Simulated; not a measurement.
A field-response calculation (clamped ions) of a 10-atom cell of Al2O3 from a materials database with the program, at the level r2SCAN. Cell and atoms come from a relaxation with r2SCAN.

```yaml
crystal:
  lattice:
    - [4.6274584758, 0.0, 0.0]
    - [0.0, 9.6088475858, 0.0]
    - [0.0, 0.0, 2.9956036854]
  atoms:
    - { symbol: Al, position: [0.4147990343, 0.3308084455, 0.5] }
    - { symbol: Al, position: [0.5852009657, 0.6691915545, 0.5] }
    - { symbol: Al, position: [-0.0852009657, 0.1691915545, 0.0] }
    - { symbol: Al, position: [1.0852009657, 0.8308084455, 0.0] }
    - { symbol: O, position: [0.732423969, 0.2225433119, 0.5] }
    - { symbol: O, position: [0.0, 0.0, 0.0] }
    - { symbol: O, position: [0.767576031, 0.7225433119, 0.0] }
    - { symbol: O, position: [0.232423969, 0.2774566881, 0.0] }
    - { symbol: O, position: [0.267576031, 0.7774566881, 0.5] }
    - { symbol: O, position: [0.5, 0.5, 0.5] }
kpoints:
  mp_grid: { grid: [4, 2, 8] }
hamiltonian:
  xc: r2scan
scf:
  occupations: { method: fixed }
dielectric: {}
```

Some lines of the output have been replaced by numbered gaps.
```
Functional definition: r2SCAN
  parameter k0 = 0.174
  parameter k1 = 0.065
  parameter a1 = 4.9479
  exchange = r2scan_x(k0 = k0, k1 = k1, a1 = a1)
  correlation = r2scan_c
Crystal: 10 atoms, lattice volume = 133.198 Å³
[1]
Bands: 34, of which v1, the nominal top of the filled ones, is band 24 counted from 1 (23 counted from 0)
[2]
SCF converged after 10 iterations
Free energy (F): -5589.293168 eV
Fermi energy:    2.861008 eV
--- Dielectric response (ions clamped): 3 representative field directions + reference, inside a basis on a mesh of 64 k-points ---
  ε∞ (high-frequency dielectric tensor):
[3]
  Born effective charges Z* (e; rows j = field, columns β = displacement):
    site 0:
[4]
    site 1:
[5]
    site 2:
[6]
    site 3:
[7]
    site 4:
[8]
    site 5:
[9]
    site 6:
[10]
    site 7:
[11]
    site 8:
[12]
    site 9:
[13]
  ε∞ is read to err by 9.9e-3, Z* by 1.3e-2 e
```

**Question.** Give the withheld lines. They hold ε∞ (with the ionic part, where printed), the Born charges, the symmetry found, cutoff and plane waves at Γ.

**Answer.**
```
[1]
Basis set: ecut = 500 eV, 3421 PW (Γ)
[2]
Symmetry: 8 space group operations
[3]
        2.371004     0.000000     0.000000
        0.000000     2.422249     0.000000
        0.000000     0.000000     2.506828
[4]
         2.46268   -0.03257    0.00000
         0.07887    2.67922    0.00000
         0.00000    0.00000    2.72960
[5]
         2.46268   -0.03257    0.00000
         0.07887    2.67922    0.00000
         0.00000    0.00000    2.72960
[6]
         2.46268    0.03257    0.00000
        -0.07887    2.67922    0.00000
         0.00000    0.00000    2.72960
[7]
         2.46268    0.03257    0.00000
        -0.07887    2.67922    0.00000
         0.00000    0.00000    2.72960
[8]
        -1.86738    0.47952    0.00000
         0.46517   -1.43193    0.00000
         0.00000    0.00000   -2.00112
[9]
        -1.19061    0.18901    0.00000
         0.27887   -2.49457    0.00000
         0.00000    0.00000   -1.45695
[10]
        -1.86738   -0.47952    0.00000
        -0.46517   -1.43193    0.00000
         0.00000    0.00000   -2.00112
[11]
        -1.86738   -0.47952    0.00000
        -0.46517   -1.43193    0.00000
         0.00000    0.00000   -2.00112
[12]
        -1.86738    0.47952    0.00000
         0.46517   -1.43193    0.00000
         0.00000    0.00000   -2.00112
[13]
        -1.19061   -0.18901    0.00000
        -0.27887   -2.49457    0.00000
         0.00000    0.00000   -1.45695
```

The clamped-ion dielectric constant comes out as 2.37, 2.42 and 2.51 along x, y and z. Born charges, averaged over directions: Al +2.62, O -1.77 to -1.71 e.

Run as `dft run input.yaml --threads 4 --pin off --max-ram 6451MiB --backend cpu --events-out ev --progress --plain --runs-dir out`.

**Question.** What wall time did it need on 4 threads of Arm Neoverse V2, with other jobs on the host, load about 0.7 per core, and what peak of host memory did it reach?

**Answer.** About 80 s, with a peak of 1.7 GiB.

(Simulation; spin polarisation is off.)
